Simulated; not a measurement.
Crystal: Ta2Se.

```
Ta Se
1.0
     3.37500    0.00000    0.00000
     0.00000    3.37500    0.00000
     0.00000    0.00000    9.83200
Ta Se
4 2
Direct
  0.00000 0.50000 0.92240
  0.50000 0.00000 0.07760
  0.00000 0.50000 0.24470
  0.50000 0.00000 0.75530
  0.00000 0.50000 0.63350
  0.50000 0.00000 0.36650
```

* Program: an electronic-structure code
* Task: relaxation of cell and atoms
* Functional: PBEsol
* Potentials or basis: built-in PAW
* Cutoff: 420 eV (not typed: the program's choice for these potentials)
* k mesh: 8 × 8 × 3
* Occupations: fermi-dirac, width 0.05 eV
* Spin: no spin polarisation

At the start: volume 18.67 Å³/atom.

How do energy, volume and symmetry change on relaxing?

It ends after 6 steps and the volume is 18.48 Å³/atom (-1.0 %); space group P4/nmm (No. 129, to 0.05 Å).

The path:
```tsv
step	energy change (eV)	largest force (eV/Å)	volume (Å³)
1	0.0000	0.1698	111.99
2	-0.0182	0.0691	110.25
3	-0.0185	0.0960	111.49
4	-0.0202	0.0045	110.78
5	-0.0203	0.0053	110.88
6	-0.0200	0.0053	110.88
```

Final structure:
```cif
data_structure
_symmetry_space_group_name_H-M 'P 1'
_symmetry_Int_Tables_number 1
_cell_length_a 3.3562
_cell_length_b 3.3562
_cell_length_c 9.8440
_cell_angle_alpha 90.000
_cell_angle_beta 90.000
_cell_angle_gamma 90.000
_cell_volume 110.88
loop_
_atom_site_label
_atom_site_type_symbol
_atom_site_fract_x
_atom_site_fract_y
_atom_site_fract_z
_atom_site_occupancy
Ta1 Ta 0.00000 0.50000 0.92370 1
Ta2 Ta 0.50000 0.00000 0.07630 1
Ta3 Ta 0.00000 0.50000 0.24195 1
Ta4 Ta 0.50000 0.00000 0.75805 1
Se1 Se 0.00000 0.50000 0.63592 1
Se2 Se 0.50000 0.00000 0.36408 1
```

Caveat: the plane-wave basis is chosen anew once the cell has moved, so the energies of steps on either side of that aren't comparable; the PAW data sets come from PBE, with cores solved anew for the run's functional, which leaves a small shift of forces and pressure.

The PBEsol cell relaxation behind this (6 atoms in its input) took 88 s of wall time on 2 threads of Intel Xeon at 2.5 GHz (Skylake/Cascade Lake), with a peak memory of 0.51 GiB. The command was `dft run input.yaml --threads 2 --pin off --max-ram 5632MiB --backend cpu --events-out ev --progress --plain --runs-dir out`. The host was shared with other jobs. The program was a development build.
